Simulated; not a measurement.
**Sr₃AsN (Pm-3m) under strain**

Sr₃AsN (Pm-3m) from a database of computed structures, relaxed with r2SCAN. The symmetry is Pm-3m (No. 221, cubic); a = 5.087 Å in the conventional setting, 26.33 Å³ an atom. Around Sr lie 2 N at 2.54 Å and 4 As at 3.60 Å; around As lie 12 Sr at 3.60 Å; around N lie 6 Sr at 2.54 Å.

The axes x, y and z are those of this cell:
```
Sr As N
1.0
     5.08715    0.00000    0.00000
     0.00000    5.08715    0.00000
     0.00000    0.00000    5.08715
Sr As N
3 1 1
Direct
  0.00000 0.50000 0.50000
  0.50000 0.00000 0.50000
  0.50000 0.50000 0.00000
  0.00000 0.00000 0.00000
  0.50000 0.50000 0.50000
```

Unstrained: PBE gives a direct gap of 0.469 eV at Γ. The r2SCAN gap is direct at Γ: 0.798 eV. The HSE06 gap is direct at Γ: 1.249 eV. Meshes: PBE 6×6×6, r2SCAN 6×6×6, HSE06 4×4×4. Strains are changes of length per length, and xy shears are angles. After each strain the atoms were relaxed again with r2SCAN in this cell and within any symmetry left, so distortions that break it or need a larger cell weren't tested; points keep the names that they have in the unstrained zone. Calculated for a static, non-magnetic cell.

Changes of the least gap in eV (an overlap counts as a negative gap):
```csv
strain,volume change (%),space group,PBE,r2SCAN,HSE06,"energy rise, r2SCAN (meV/atom)"
"xy shear, engineering strain (angle) +0.73 %",0.0,Cmmm,-0.006,-0.006,-0.007,0.2
uniaxial -3.98 % along y,-4.0,P4/mmm,-0.362,-0.378,-0.322,17.7
isotropic -1.18 % on every length,-3.5,Pm-3m,-0.078,-0.082,-0.065,5.4
```

Xy shear, engineering strain (angle) +0.73 %. HSE06: the gap goes from 1.249 to 1.242 eV (-0.007 eV); with r2SCAN the top three valence levels at Γ, degenerate before, become 1+1+1 from the top over 11 meV. Stress change with r2SCAN, compression positive: xx 0.00, yy 0.00, zz 0.00, xy -0.27 GPa.

Uniaxial -3.98 % along y, other directions held. HSE06: the gap goes from 1.249 to 0.927 eV (-0.322 eV); with r2SCAN the top three valence levels at Γ, degenerate before, become 1+2 from the top over 290 meV. Stress change with r2SCAN, compression positive: xx +0.78, yy +5.81, zz +0.78 GPa.

Isotropic -1.18 % on every length. HSE06: the gap goes from 1.249 to 1.185 eV (-0.065 eV). Stress change with r2SCAN, compression positive: xx +2.00, yy +2.00, zz +2.00 GPa. For HSE06, dE_g/d ln V = 1.8 eV over this step.

The runs are scalar-relativistic, without spin-orbit coupling.

The meshes of the hybrids are coarse, so their gaps aren't converged to the digits shown.

The splittings at Γ are without spin-orbit coupling, which is tenths of an eV in such compounds, regroups them and changes the shifts of the gap.

Wall time of the runs with 5 atoms in the input: PBE single point (4 runs), 1.8 to 4 s each; r2SCAN single point (4 runs), 4.5 to 10 s each; HSE06 single point (4 runs), 37 to 61 s each. They ran on 4 threads of Arm Neoverse V1. Launch command: `dft run input.yaml --threads 4 --pin off --max-ram 4608MiB --backend cpu --events-out ev --progress --plain --runs-dir out`. Each time covers all that its run computed. The hosts were shared, so the times are rough. The program was a development build.
